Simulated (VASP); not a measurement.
# AlPt: single point with PBE

Crystal: AlPt.

```
Al Pt
1.0
     4.91627    0.00000    0.00000
     0.00000    4.91627    0.00000
     0.00000    0.00000    4.91627
Al Pt
4 4
Direct
  0.84404 0.84404 0.84404
  0.65596 0.15596 0.34404
  0.34404 0.65596 0.15596
  0.15596 0.34404 0.65596
  0.15488 0.15488 0.15488
  0.34512 0.84512 0.65488
  0.65488 0.34512 0.84512
  0.84512 0.65488 0.34512
```

The cell is a database's computed one.

* Program: VASP 6.6.1
* Task: single point
* Functional: PBE
* Potentials or basis: VASP PAW PBE potentials, release 64 (Al, Pt)
* Cutoff: 520 eV
* k mesh: 8 × 8 × 8
* Occupations: gaussian, width 0.1 eV
* Spin: no spin polarisation

* Pressure: -0.2 GPa
* Band gap on the k mesh: none (metal or under the smearing width)

Forces in eV/Å, atoms in the order of the input:
```
Al   0.000  0.000  0.000
Al   0.000  0.000  0.000
Al   0.000  0.000  0.000
Al   0.000  0.000  0.000
Pt  -0.002 -0.002 -0.002
Pt   0.002  0.002 -0.002
Pt  -0.002  0.002  0.002
Pt   0.002 -0.002  0.002
```

Levels at points of the mesh, in eV from the Fermi level:
| k point | band 24 | band 25 | band 26 | band 27 | band 28 | band 29 |
| --- | --- | --- | --- | --- | --- | --- |
| (0.00, 0.00, 0.00) | -1.68 | -0.21 | -0.21 | -0.21 | 4.10 | 4.10 |
| (0.50, 0.00, 0.00) | -1.46 | -0.64 | -0.64 | 1.20 | 1.20 | 2.61 |
| (0.50, 0.50, 0.00) | -2.13 | 0.38 | 0.38 | 1.27 | 1.27 | 2.73 |
| (0.50, 0.50, 0.50) | -2.41 | -0.79 | -0.79 | -0.79 | -0.79 | 6.43 |

It took 77 s on 1 thread of Intel(R) Xeon(R) 6975P-C (Granite Rapids), on a shared host, peak memory 0.33 GiB.

Spin-orbit coupling is left out, which matters for the levels of Pt.
